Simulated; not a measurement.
**Varying the input for SnSb**

All trials start from this input:

```yaml
crystal:
  lattice:
    - [0.0, 3.065, 3.065]
    - [3.065, 0.0, 3.065]
    - [3.065, 3.065, 0.0]
  atoms:
    - { symbol: Sn, position: [0.0, 0.0, 0.0] }
    - { symbol: Sb, position: [0.5, 0.5, 0.5] }
basis:
  ecutwfc: 420
kpoints:
  mp_grid: { grid: [4, 4, 4] }
hamiltonian:
  xc: pbe
scf:
  occupations: { method: gaussian, width: 0.1 }
output:
  forces: true
  stress: true
  eigenvalues: true
```

Command:

```bash
dft run input.yaml --threads 1 --pin off --max-ram 1331MiB --backend cpu --events-out ev --progress --plain --runs-dir out
```

The run converges in 6 SCF iterations on 8 irreducible k-points: pressure 1.05 GPa, no gap.

Settings here are deliberately varied, not converged. Each trial's input is given as a difference from the reference's; energies are extrapolated to zero smearing where there is one, and pressure is positive in compression.

Problem. Trial 1:

```diff
-basis:
-  ecutwfc: 420
+basis: {}
-kpoints:
-  mp_grid: { grid: [4, 4, 4] }
+kpoints: {}
 scf:
-  occupations: { method: gaussian, width: 0.1 }
+  occupations: { method: gaussian, width: "0.005 Ry" }
+  max_iter: 100
```

What does the program give?

Solution. The program refuses the input:

```text
Error: YAML parse error: error: line 10 column 10: kpoints: type `mp_grid` (a Monkhorst-Pack mesh) or `list` (k-points with their weights)
```

Next try, with these keys changed back:

```diff
-kpoints: {}
+kpoints:
+  mp_grid: { grid: [4, 4, 4] }
```

The run converges in 6 SCF iterations on 8 irreducible k-points: energy 0.44 meV per atom above the reference, pressure 1.05 GPa, no gap.

Problem. Trial 2 (volume scaled):

```diff
 crystal:
   lattice:
-    - [0.0, 3.065, 3.065]
-    - [3.065, 0.0, 3.065]
-    - [3.065, 3.065, 0.0]
+    - [0.0, 3.3621864166, 3.3621864166]
+    - [3.3621864166, 0.0, 3.3621864166]
+    - [3.3621864166, 3.3621864166, 0.0]
+  symmetry: { time_reversal: false }
 kpoints:
-  mp_grid: { grid: [4, 4, 4] }
+  mp_grid: { grid: [1, 1, 1] }
 hamiltonian:
-  xc: pbe
+  xc: rpbe
 scf:
+  lower_state_search: "off"
+  n_extra_bands: 2
```

What does the program give?

Solution. The program refuses the input:

```text
Error: inconsistent input (crystal.symmetry.time_reversal, crystal.symmetry.detect): time_reversal: false is refused where crystal.symmetry.detect is not typed false — with detection left on, false cannot take time reversal from the run: detection, or the section that takes its place, decides whether it is kept …
```

Next try, with these keys changed back:

```diff
 crystal:
   lattice:
-    - [0.0, 3.3621864166, 3.3621864166]
-    - [3.3621864166, 0.0, 3.3621864166]
-    - [3.3621864166, 3.3621864166, 0.0]
+    - [0.0, 3.065, 3.065]
+    - [3.065, 0.0, 3.065]
+    - [3.065, 3.065, 0.0]
```

The message stays the same; the change is kept.

Next try, with these keys changed back:

```diff
 crystal:
-  symmetry: { time_reversal: false }
```

The run converges in 7 SCF iterations on 1 irreducible k-point: pressure 61.00 GPa, no gap.

Problem. Trial 3:

```diff
 basis:
+  xc_grid: 3
 scf:
+  eigensolver: { mixed_precision: false }
+  max_iter: 71
```

How does this run end?

Solution. The run converges in 6 SCF iterations on 8 irreducible k-points: the reference's energy to 0.01 meV per atom, pressure 1.05 GPa, no gap.

Problem. Trial 4:

```diff
 basis:
-  ecutwfc: 420
+  ecutwfc: "10 Ha"
+  ecutrho_ratio: 3
```

What happens?

Solution. The run converges in 6 SCF iterations on 8 irreducible k-points: energy 293 meV per atom above the reference, pressure 1.25 GPa, no gap. It warns that the cutoff lies under the recommended one, 420 eV for these potentials.

Problem. Trial 5 (origin moved):

```diff
 crystal:
   atoms:
-    - { symbol: Sn, position: [0.0, 0.0, 0.0] }
-    - { symbol: Sb, position: [0.5, 0.5, 0.5] }
+    - { symbol: Sn, position: [0.72, 0.095, 0.631] }
+    - { symbol: Sb, position: [1.22, 0.595, 1.131] }
 basis:
-  ecutwfc: 420
+  ecutwfc: 390
 kpoints:
-  mp_grid: { grid: [4, 4, 4] }
+  mp_grid: { grid: [2, 2, 2] }
+  band_path: { path: [VBM, CBM], npoints: 5 }
 hamiltonian:
-  xc: pbe
+  xc: blyp
 scf:
+  mixing: { beta: 0.11, preconditioner: local_kerker, q_tf: 1.1 }
+  initial_density: { chi_scale: 0, normalization: atom }
+  max_iter: 51
```

How does this run end?

Solution. The run converges in 7 SCF iterations on 3 irreducible k-points: pressure 13.09 GPa, no gap. It warns that the cutoff lies under the recommended one, 420 eV for these potentials.

Problem. Trial 6 (volume scaled):

```diff
 crystal:
   lattice:
-    - [0.0, 3.065, 3.065]
-    - [3.065, 0.0, 3.065]
-    - [3.065, 3.065, 0.0]
+    - [0.0, 3.1053335727, 3.1053335727]
+    - [3.1053335727, 0.0, 3.1053335727]
+    - [3.1053335727, 3.1053335727, 0.0]
 hamiltonian:
-  xc: pbe
+  xc: rpbe
 scf:
-  occupations: { method: gaussian, width: 0.1 }
+  occupations: { method: methfessel_paxton, width: 0.013 }
+  mixing: { preconditioner: resta }
+  initial_density: { chi_scale: 0, normalization: atom }
+  max_iter: 65
```

How does this run end?

Solution. The run converges in 7 SCF iterations on 8 irreducible k-points: pressure 0.31 GPa, no gap.